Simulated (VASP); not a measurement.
# Elastic tensor: cutoff far too low

Each of these inputs has this fault, where another one for the same material works. The last column compares the two results.

| Material | Functional | What happens |
|---|---|---|
| Ni, P6_3/mmc (no. 194) | PBEsol | bulk modulus 2207 in place of 227.1 GPa; shear modulus 791.4 in place of 88.6 GPa |
| GaAs, F-43m (no. 216) | PBEsol | bulk modulus 483.8 in place of 70.13 GPa; shear modulus 226.6 in place of 43.74 GPa |
| InP, F-43m (no. 216) | LDA | bulk modulus 790.9 in place of 72.74 GPa; shear modulus 306.8 in place of 34.63 GPa |
| SiC, F-43m (no. 216) | PBEsol | bulk modulus 249.5 in place of 220.9 GPa; shear modulus 215.3 in place of 187 GPa |
| BeTe, F-43m (no. 216) | PBEsol | elastic constants off by up to 3 % of the largest value |
| GaN, P6_3mc (no. 186) | PBE | bulk modulus 324.2 in place of 170 GPa; shear modulus 208.2 in place of 104.3 GPa |
| MgO, Fm-3m (no. 225) | PBEsol | elastic constants off by up to 148 % of the largest value |
| Si, Fd-3m (no. 227) | PBE | little changes: bulk modulus within 1.5 %; shear modulus within 3 % |

The input for Ni that works:

INCAR:
```
PREC = Accurate ; ENCUT = 400
EDIFF = 1E-7 ; ISMEAR = 1
SIGMA = 0.2 ; LREAL = False
LASPH = True ; ALGO = Normal
NELM = 120 ; LWAVE = False
LCHARG = False ; GGA = PS
ISPIN = 2 ; MAGMOM = 1 1
LORBIT = 11 ; LMAXMIX = 4
IBRION = 6 ; NFREE = 2
POTIM = 0.015 ; NSW = 1
ISIF = 3 ; KPAR = 2
```

KPOINTS:
```
Automatic mesh
0
Gamma
  24 24 12
  0 0 0
```

POSCAR:
```
Ni
1.0
    2.4452549496      0.0000000000      0.0000000000
   -1.2226274748      2.1176529051      0.0000000000
    0.0000000000      0.0000000000      4.0191603015
Ni
2
Direct
    0.6666666667      0.3333333333      0.7500000000
    0.3333333333      0.6666666667      0.2500000000
```

Commands:
```
cat potpaw_PBE.64/Ni/POTCAR > POTCAR
mpirun -np 2 vasp_std > vasp.out
```

Changes against the working input:
```
- ENCUT = 400
+ ENCUT = 160
```

The working inputs serve as the yardstick here. Their own meshes and cutoffs needn't be converged.

Cost: 24 timed runs behind this (inputs of 2 to 4 atoms) took 20 s to 2.2 h of wall time each (median 3.2 min), on 2 to 4 MPI ranks of various AMD EPYC and Intel Xeon processors. Of these: PBE relaxation (2 runs, 2 to 4 atoms), 13 to 70 min each on 2 to 4 MPI ranks; PBEsol relaxation (5 runs, 2 atoms), 29 min to 2.2 h each on 2 MPI ranks; LDA relaxation (2 atoms), 73 min on 2 MPI ranks. This isn't a like-for-like benchmark. The hosts were shared with other jobs, which can slow a run.
